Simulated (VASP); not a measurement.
Input of a VASP 6.6.1 run:

INCAR

```
SYSTEM = TePtSe
  PREC = Accurate
  ENCUT = 520
  EDIFF = 1E-6
  ISMEAR = 0
  SIGMA = 0.05
  LREAL = .False.
  LASPH = .True.
  NELM = 60
  ALGO = Normal
  ISIF = 2
  LWAVE = .False.
  LCHARG = .False.
  ISPIN = 2
  MAGMOM = 0.5 0 0
  LORBIT = 11
  NUPDOWN = 1
  LMAXMIX = 4
  LDAU = .True.
  LDAUTYPE = 2
  LDAUL = 2 -1 -1
  LDAUU = 8 0 0
  LDAUJ = 0 0 0
  LDAUPRINT = 1
```

File KPOINTS:

```
Automatic mesh
0
Gamma
  6 6 4
  0 0 0
```

File POSCAR:

```
TePtSe
1.0
    3.9076679000      0.0000000000      0.0000000000
   -1.9538339500      3.3841396700      0.0000000000
    0.0000000000      0.0000000000      5.3424151500
Pt Se Te
1 1 1
Direct
    0.3333333333      0.6666666667      0.9924856600
    0.6666666667      0.3333333333      0.7548986700
    0.0000000000      0.0000000000      0.2526146700
```

Potentials or basis: VASP PAW LDA potentials, release 64 (Pt, Se, Te).

Run with:

```sh
$ cat potpaw_LDA.64/Pt/POTCAR potpaw_LDA.64/Se/POTCAR potpaw_LDA.64/Te/POTCAR > POTCAR
$ mpirun -np 1 vasp_std > vasp.out
```

Task: What does it give for the largest force?

Result: 0.384 eV/Å.

Task: Predict the pressure.

Result: -8.3 GPa.

Eigenvalues of the final occupation matrices:
| site | spin | trace | eigenvalues |
| --- | --- | --- | --- |
| site 1 d | 1 | 4.67 | 0.88 0.88 0.97 0.97 0.97 |
| site 1 d | 2 | 4.33 | 0.73 0.73 0.96 0.96 0.96 |

Caveat: the total moment is fixed, so each spin has its own Fermi level. Spin-orbit coupling is left out, which matters for the levels of Pt, Te.

Time and hardware: the LDA+U single point behind this (3 atoms in its input) took 26 s of wall time on one MPI rank of Intel Xeon 6975P-C (Granite Rapids). The host was shared with other jobs.
